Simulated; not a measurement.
# BaFeO3 (Pm-3m): further runs

Runs on BaFeO3. Level: PBE. Tasks: single point.

All numbers are computed with an electronic-structure code; they aren't measurements. Logs are shortened: lines on timing, memory, paths and dates and some standing lists are left out, and cuts for length are marked.

**1. The structure**

Symmetry: Pm-3m, No. 221, cubic system. The conventional cell has a = 4.020 Å, b = 4.020 Å, c = 4.020 Å, α = 90.00°, β = 90.00°, γ = 90.00°. Ba (site symmetry m-3m) has 12 O at 2.84 Å as nearest neighbours. Fe (site symmetry m-3m) has 6 O at 2.01 Å as nearest neighbours. O (site symmetry 4/mmm) is surrounded by 2 Fe at 2.01 Å.

**2. Single point, PBE, collinear spin, ferromagnetic start, 12.21 Å³/atom (volume scaled by 0.94)**

The input, input.yaml:

```yaml
crystal:
  lattice:
    - [3.937936157, 0.0, 0.0]
    - [0.0, 3.937936157, 0.0]
    - [0.0, 0.0, 3.937936157]
  atoms:
    - { symbol: Ba, position: [0.0, 0.0, 0.0] }
    - { symbol: Fe, position: [0.5, 0.5, 0.5], spin: 3.0 }
    - { symbol: O, position: [0.5, 0.0, 0.5] }
    - { symbol: O, position: [0.0, 0.5, 0.5] }
    - { symbol: O, position: [0.5, 0.5, 0.0] }
kpoints:
  mp_grid: { grid: [7, 7, 7] }
scf:
  occupations: { method: fermi_dirac, width: 0.05 }
hamiltonian:
  xc: pbe
  pseudopotentials: { kind: all_electron, lapw: { basis_error: 0.001 } }
magnetization:
  spin_polarized: true
output:
  forces: true
  stress: true
  eigenvalues: true
```

Potentials or basis: all-electron LAPW, scalar-relativistic.

Launch:

```console
> dft run input.yaml --threads 4 --pin off --max-ram 14336MiB --backend cpu --events-out ev --progress --plain --runs-dir out
```

Standard output:

```text
Warning: RAYON_NUM_THREADS=4 ignored (pool sized by the plan → 4); use --threads N
LAPW: plane waves up to 10.551 Å⁻¹, error target 1.0e-3 eV per atom; small_component_spin mean_spin; O in spheres of 0.891 Å, 8 of its electrons in bands, Dirac shells []; Fe in spheres of 1.078 Å, 16 of its electrons in bands, Dirac shells []; Ba in spheres of 1.115 Å, 28 of its electrons in bands, Dirac shells [] (how accurate: hamiltonian.pseudopotentials.lapw.basis_error, Limitations)
Engine: dft, x86_64-unknown-linux-gnu
Pseudopotentials: kind: all_electron
Pseudopotential: Ba, LAPW, valence charge 28, lapw/all_electron/scalar/gaussian/Ba, Koelling and Harmon's equation, gaussian nucleus
Pseudopotential: Fe, LAPW, valence charge 16, lapw/all_electron/scalar/gaussian/Fe, Koelling and Harmon's equation, gaussian nucleus
Pseudopotential: O, LAPW, valence charge 8, lapw/all_electron/scalar/gaussian/O, Koelling and Harmon's equation, gaussian nucleus
Functional definition: PBE
  parameter kappa = 0.804
  parameter beta = 0.06672455060314922
  exchange = pbe_x(kappa = kappa, mu = beta*pi^2/3)
  correlation = pbe_c(beta = beta)
Crystal: 5 atoms, lattice volume = 61.067 Å³
Basis set: ecut = 424.1624719816448 eV, 1213 PW (Γ), exchange–correlation at level 2
Bands: 43, of which v1, the nominal top of the filled ones, is band 34 counted from 1 (33 counted from 0)
Symmetry: 48 space group operations
Space group: Pm-3m (ITA 221), of the structure as read, at distance tolerance 3.9e-5 Å
Magnetic group: BNS 221.92 (UNI 1594), of the structure as read, at distance tolerance 3.9e-5 Å
k-points: 20 of 343
Non-local potential: Ba, projectors of the file, none
Non-local potential: Fe, projectors of the file, none
Non-local potential: O, projectors of the file, none
Initial density: superposition of atomic densities (chi_scale 0.1, normalization cell, long waves kept (reshape's long-wave potential 0.00 eV rms))
Starting moments: Σ|m| = 3 μB on 1 of 5 sites
[... 17 lines left out ...]
SCF iter   9: F=—  HF=-262153.670139 eV  |F-HF|=—  |Δ(HF+E_count)|=   2.18e-5  Δρ=6.07e-5 (↑6.07e-5 ↓5.73e-5)  dr2=1.26e-5  dr2_m=1.55e-7  M=3.815 μB ∫|m|=3.866 μB  β_m=0.77  ethr=4.36e-8  ⟨swp⟩=3.0  Hψ=5378  notcnv=0
SCF iter  10: F=—  HF=-262153.670147 eV  |F-HF|=—  |Δ(HF+E_count)|=   8.38e-6  Δρ=1.79e-5 (↑1.79e-5 ↓1.71e-5)  dr2=8.24e-7  dr2_m=6.23e-9  M=3.815 μB ∫|m|=3.866 μB  β_m=0.89  ethr=1.86e-8  ⟨swp⟩=3.0  Hψ=5597  notcnv=0
SCF iter  11: F=—  HF=-262153.670148 eV  |F-HF|=—  |Δ(HF+E_count)|=   9.40e-7  Δρ=6.22e-6 (↑3.27e-6 ↓6.22e-6)  dr2=5.41e-8  dr2_m=3.03e-9  M=3.815 μB ∫|m|=3.866 μB  β_m=0.94  ethr=1.21e-9  ⟨swp⟩=3.0  Hψ=5534  notcnv=0
SCF iter  12: F=-262153.670148 eV  HF=-262153.670148 eV  |F-HF|=3.51e-8  |Δ(HF+E_count)|=   4.84e-8  Δρ=2.59e-6 (↑1.70e-6 ↓2.59e-6)  dr2=1.66e-8  dr2_m=1.25e-10  M=3.815 μB ∫|m|=3.866 μB  ethr=7.96e-11  ⟨swp⟩=3.0  Hψ=5426  notcnv=0
SCF 1 converged in 12 iterations: F = -262153.670148 eV  dr2 = 1.66e-8
SCF converged after 12 iterations
Magnetization: 3.8152 μB (35.9076 up, 32.0924 down)
Absolute magnetization: 3.8657 μB (∫|ρ↑−ρ↓|)
Spin contamination: 0.0599 ħ² per cell (⟨S²⟩ above its minimum at these occupations)
Per-site moments (μB) at R_I (Å): [(0.013552033952716869, 1.1150413369381795), (3.087485763888605, 1.077901410031381), (0.18565294142062205, 0.8910666391287083), (0.18565294142062205, 0.8910666391287083), (0.18565294142062205, 0.8910666391287083)]
Free energy (F): -262153.670148 eV
Harris-Foulkes:  -262153.670148 eV  (|F-HF|=3.51e-8)
Internal energy: -262153.663651 eV  (E = F + TS)
E sigma→0 (E₀):  -262153.666900 eV
Entropy (-TS):   -0.006497 eV (-1.299 meV/atom)
Fermi energy:    13.127808 eV
--- Per-component energies (eV) ---
  E_band       = -5219.150136
  E_kinetic    = 277127.175603
  E_xc         = -7615.197947
  E_electrostatic = -531665.641307  (all electrons and nuclei)
  E_smearing   = -0.006497  (= −TS)
  E_closure    = 0.000000  (closes the sum)
  E_atoms      = -262118.115195  (free atoms, spherical and without spin; not in F)
  Σ components = -262153.670148   (vs F -262153.670148, Δ=0.00e0)
  Basis errors (estimates in eV, not in F): energy 5.5e-4 per atom: plane waves 5.0e-4 (2.8e-4 summed), levels above the bands 6.0e-90, relativity 3.4e-8, radial functions 4.5e-5, core shells 3.0e-7; eigenvalues (radial functions only) 1.3e-5; not estimated: angular momenta, meshes, grids; target (lapw.basis_error) 1.0e-3; muffin-tin radii O 0.891 Å, Fe 1.078 Å, Ba 1.115 Å
--- Forces (eV/Å), atoms counted from 1 ---
  atom   1  Ba     0.00000000     0.00000000    -0.00000000
  atom   2  Fe     0.00000000    -0.00000000     0.00000000
  atom   3  O      0.00000000    -0.00000000     0.00000000
  atom   4  O      0.00000000    -0.00000000    -0.00000000
  atom   5  O      0.00000000     0.00000000    -0.00000000
  max |Σ_I F_I| component: 9.20e-29 eV/Å
--- Stress (GPa, compression-positive) ---
        2.304215       0.000000       0.000000
        0.000000       2.304215       0.000000
        0.000000       0.000000       2.304215
  P = ⅓ Tr σ = 2.3042 GPa (23.042 kbar)
--- Band table (eV; the first three rows and the last of 40) ---
  k-point 0 ↑: bands = ["-491.8956", "-491.8956", "-491.8956", "-221.2823", "-158.4056", "-158.4056", "-158.4056", "-77.1096", "-67.1970", "-67.1970", "-67.1952", "-67.1952", "-67.1952", "-43.0847", "-43.0847", "-43.0847", "-11.8256", "-4.8923", "-3.8856", "-3.8856", "2.9459", "2.9459", "2.9459", "9.3009", "9.3009", "9.3009", "9.4648", "9.4648", "9.4648", "10.7439", "10.7439", "11.2012", "11.2012", "11.2012", "12.2578", "12.2578", "12.2578", "17.9768", "17.9768", "19.8852", "21.1200", "21.1200", "21.1200"]
  k-point 1 ↑: bands = ["-491.8956", "-491.8956", "-491.8956", "-221.2823", "-158.4056", "-158.4056", "-158.4056", "-77.1096", "-67.1970", "-67.1970", "-67.1952", "-67.1952", "-67.1952", "-43.0850", "-43.0847", "-43.0847", "-11.7966", "-4.9077", "-3.9279", "-3.8791", "2.9905", "2.9905", "3.0467", "8.6180", "9.2143", "9.2143", "9.3549", "9.3549", "9.4683", "10.7436", "10.9741", "11.0439", "11.2899", "11.2899", "12.2228", "12.2228", "12.3851", "18.3334", "18.3761", "20.3626", "21.1630", "21.4214", "21.4214"]
  k-point 2 ↑: bands = ["-491.8956", "-491.8956", "-491.8956", "-221.2823", "-158.4056", "-158.4056", "-158.4056", "-77.1096", "-67.1970", "-67.1970", "-67.1952", "-67.1952", "-67.1952", "-43.0856", "-43.0847", "-43.0847", "-11.7297", "-4.9834", "-3.9715", "-3.8642", "3.0955", "3.0955", "3.2688", "7.6592", "9.0422", "9.0422", "9.1044", "9.1044", "9.4762", "10.7108", "10.7503", "10.7582", "11.4283", "11.4283", "12.2019", "12.2019", "12.8750", "19.1592", "19.3877", "21.2690", "21.6075", "22.1101", "22.1101"]
  k-point 19 ↓: bands = ["-491.7489", "-491.7489", "-491.7489", "-221.2797", "-158.4029", "-158.4029", "-158.4029", "-73.3987", "-67.1934", "-67.1934", "-67.1918", "-67.1918", "-67.1918", "-39.4714", "-39.4714", "-39.4714", "-11.4688", "-3.8316", "-3.7233", "-3.7233", "2.2911", "2.2911", "2.4147", "6.8744", "8.4604", "8.4604", "10.1225", "10.3031", "10.3031", "12.6211", "12.6211", "12.7070", "14.6079", "14.6252", "14.6252", "17.0647", "17.0647", "20.0119", "20.0423", "20.0423", "22.9939", "22.9939", "23.6720"]
```

Run time: 7.7 s. Hardware: 4 threads of AMD EPYC 9R45 (Zen 5), shared host; peak memory 0.72 GiB.

Results:

* Free energy: -262153.6701 eV
* Pressure: 2.3 GPa
* Band gap on the k mesh: none (metal or under the smearing width)
* Net moment: 3.82 μB per cell
* Absolute moment: 3.87 μB per cell
* Site moments: Ba +0.01; Fe +3.09; O +0.19 μB

Caveat: a cell with one magnetic atom can't hold antiferromagnetic order, which such compounds often take; semilocal functionals often make such compounds metallic where correlation or magnetic order opens a gap, which also shifts bond lengths.

**3. Single point, PBE, collinear spin, ferromagnetic start, 12.47 Å³/atom (volume scaled by 0.96)**

Edit input.yaml of step 2 so:

```diff
@@ -2,5 +2,5 @@
   lattice:
-    - [3.937936157, 0.0, 0.0]
-    - [0.0, 3.937936157, 0.0]
-    - [0.0, 0.0, 3.937936157]
+    - [3.9656690155, 0.0, 0.0]
+    - [0.0, 3.9656690155, 0.0]
+    - [0.0, 0.0, 3.9656690155]
   atoms:
```

Potentials or basis: all-electron LAPW, scalar-relativistic.

Launch:

```console
> dft run input.yaml --threads 4 --pin off --max-ram 14336MiB --backend cpu --events-out ev --progress --plain --runs-dir out
```

Wall time 7.9 s (4 threads of AMD EPYC 9R45 (Zen 5), shared host); peak memory 0.73 GiB.

Results (log left out):

```yaml
Free_energy: -262153.6761 eV
Pressure: -0.8 GPa
Band_gap_on_the_k_mesh: none (metal or under the smearing width)
Net_moment: 3.83 μB per cell
Absolute_moment: 3.89 μB per cell
Site_moments: Ba +0.01; Fe +3.12; O +0.18 μB
```

Caveat: a cell with one magnetic atom can't hold antiferromagnetic order, which such compounds often take; semilocal functionals often make such compounds metallic where correlation or magnetic order opens a gap, which also shifts bond lengths.

**4. Single point, PBE, collinear spin, ferromagnetic start, 12.73 Å³/atom (volume scaled by 0.98)**

Edit input.yaml of step 3 so:

```diff
@@ -2,5 +2,5 @@
   lattice:
-    - [3.9656690155, 0.0, 0.0]
-    - [0.0, 3.9656690155, 0.0]
-    - [0.0, 0.0, 3.9656690155]
+    - [3.9930193213, 0.0, 0.0]
+    - [0.0, 3.9930193213, 0.0]
+    - [0.0, 0.0, 3.9930193213]
   atoms:
```

Launch:

```console
> dft run input.yaml --threads 4 --pin off --max-ram 14336MiB --backend cpu --events-out ev --progress --plain --runs-dir out
```

Run time: 7.7 s. Hardware: 4 threads of AMD EPYC 9R45 (Zen 5), shared host; peak memory 0.73 GiB.

The run converged. Its results:

- Free energy: -262153.6586 eV
- Pressure: -3.5 GPa
- Band gap on the k mesh: none (metal or under the smearing width)
- Net moment: 3.85 μB per cell
- Absolute moment: 3.91 μB per cell
- Site moments: Ba +0.01; Fe +3.15; O +0.18 μB

Caveat: a cell with one magnetic atom can't hold antiferromagnetic order, which such compounds often take; semilocal functionals often make such compounds metallic where correlation or magnetic order opens a gap, which also shifts bond lengths.

**5. Single point, PBE, collinear spin, ferromagnetic start, 12.99 Å³/atom**

Edit input.yaml of step 4 so:

```diff
@@ -2,5 +2,5 @@
   lattice:
-    - [3.9930193213, 0.0, 0.0]
-    - [0.0, 3.9930193213, 0.0]
-    - [0.0, 0.0, 3.9930193213]
+    - [4.02, 0.0, 0.0]
+    - [0.0, 4.02, 0.0]
+    - [0.0, 0.0, 4.02]
   atoms:
```

Launch:

```console
> dft run input.yaml --threads 4 --pin off --max-ram 14336MiB --backend cpu --events-out ev --progress --plain --runs-dir out
```

Wall time 8 s (4 threads of AMD EPYC 9R45 (Zen 5), shared host); peak memory 0.72 GiB.

Results (log left out):

```
Free energy            : -262153.6203 eV
Pressure               : -5.9 GPa
Band gap on the k mesh : none (metal or under the smearing width)
Net moment             : 3.86 μB per cell
Absolute moment        : 3.93 μB per cell
Site moments           : Ba +0.01; Fe +3.17; O +0.18 μB
```

Caveat: a cell with one magnetic atom can't hold antiferromagnetic order, which such compounds often take; semilocal functionals often make such compounds metallic where correlation or magnetic order opens a gap, which also shifts bond lengths.

**6. Single point, PBE, collinear spin, ferromagnetic start, 13.25 Å³/atom (volume scaled by 1.02)**

Edit input.yaml of step 5 so:

```diff
@@ -2,5 +2,5 @@
   lattice:
-    - [4.02, 0.0, 0.0]
-    - [0.0, 4.02, 0.0]
-    - [0.0, 0.0, 4.02]
+    - [4.0466232924, 0.0, 0.0]
+    - [0.0, 4.0466232924, 0.0]
+    - [0.0, 0.0, 4.0466232924]
   atoms:
```

Potentials or basis: all-electron LAPW, scalar-relativistic.

Launch:

```console
> dft run input.yaml --threads 4 --pin off --max-ram 14336MiB --backend cpu --events-out ev --progress --plain --runs-dir out
```

Wall time 7.9 s (4 threads of AMD EPYC 9R45 (Zen 5), shared host); peak memory 0.73 GiB.

It converged, with:

- Free energy: -262153.5632 eV
- Pressure: -8.1 GPa
- Band gap on the k mesh: none (metal or under the smearing width)
- Net moment: 3.87 μB per cell
- Absolute moment: 3.95 μB per cell
- Site moments: Ba +0.01; Fe +3.20; O +0.18 μB

Caveat: a cell with one magnetic atom can't hold antiferromagnetic order, which such compounds often take; semilocal functionals often make such compounds metallic where correlation or magnetic order opens a gap, which also shifts bond lengths.

**7. Single point, PBE, collinear spin, ferromagnetic start, 13.51 Å³/atom (volume scaled by 1.04)**

Edit input.yaml of step 6 so:

```diff
@@ -2,5 +2,5 @@
   lattice:
-    - [4.0466232924, 0.0, 0.0]
-    - [0.0, 4.0466232924, 0.0]
-    - [0.0, 0.0, 4.0466232924]
+    - [4.0729008034, 0.0, 0.0]
+    - [0.0, 4.0729008034, 0.0]
+    - [0.0, 0.0, 4.0729008034]
   atoms:
```

Launch:

```console
> dft run input.yaml --threads 4 --pin off --max-ram 14336MiB --backend cpu --events-out ev --progress --plain --runs-dir out
```

Wall time 7.8 s (4 threads of AMD EPYC 9R45 (Zen 5), shared host); peak memory 0.72 GiB.

The run converged. Its results:

* Free energy: -262153.4896 eV
* Pressure: -10.0 GPa
* Band gap on the k mesh: none (metal or under the smearing width)
* Net moment: 3.89 μB per cell
* Absolute moment: 3.97 μB per cell
* Site moments: Ba +0.01; Fe +3.22; O +0.17 μB

Caveat: a cell with one magnetic atom can't hold antiferromagnetic order, which such compounds often take; semilocal functionals often make such compounds metallic where correlation or magnetic order opens a gap, which also shifts bond lengths.

**8. Single point, PBE, collinear spin, ferromagnetic start, 13.77 Å³/atom (volume scaled by 1.06)**

Edit input.yaml of step 7 so:

```diff
@@ -2,5 +2,5 @@
   lattice:
-    - [4.0729008034, 0.0, 0.0]
-    - [0.0, 4.0729008034, 0.0]
-    - [0.0, 0.0, 4.0729008034]
+    - [4.0988435461, 0.0, 0.0]
+    - [0.0, 4.0988435461, 0.0]
+    - [0.0, 0.0, 4.0988435461]
   atoms:
```

Launch:

```console
> dft run input.yaml --threads 4 --pin off --max-ram 14336MiB --backend cpu --events-out ev --progress --plain --runs-dir out
```

Run time: 8 s. Hardware: 4 threads of AMD EPYC 9R45 (Zen 5), shared host; peak memory 0.73 GiB.

It converged, with:

- Free energy: -262153.4013 eV
- Pressure: -11.7 GPa
- Band gap on the k mesh: none (metal or under the smearing width)
- Net moment: 3.90 μB per cell
- Absolute moment: 3.99 μB per cell
- Site moments: Ba +0.01; Fe +3.24; O +0.17 μB

Caveat: a cell with one magnetic atom can't hold antiferromagnetic order, which such compounds often take; semilocal functionals often make such compounds metallic where correlation or magnetic order opens a gap, which also shifts bond lengths.

**9. For comparison**

An earlier run on the cell as given: functional PBE; potentials or basis all-electron LAPW, scalar-relativistic; cutoff 406 eV (chosen from the basis error); basis error allowed 0.001 eV/atom; k mesh 7 × 7 × 7; occupations fermi-dirac, width 0.05 eV; collinear spin, ferromagnetic start; starting moments [0.0, 3.0, 0.0, 0.0, 0.0] μB.

* Pressure: -5.9 GPa
* Band gap on the k mesh: none (metal or under the smearing width)
* Net moment: 3.86 μB per cell
* Absolute moment: 3.93 μB per cell
* Site moments: Ba +0.01; Fe +3.17; O +0.18 μB
* Loewdin charges: Ba +1.75; Fe +1.47; O -0.94 e
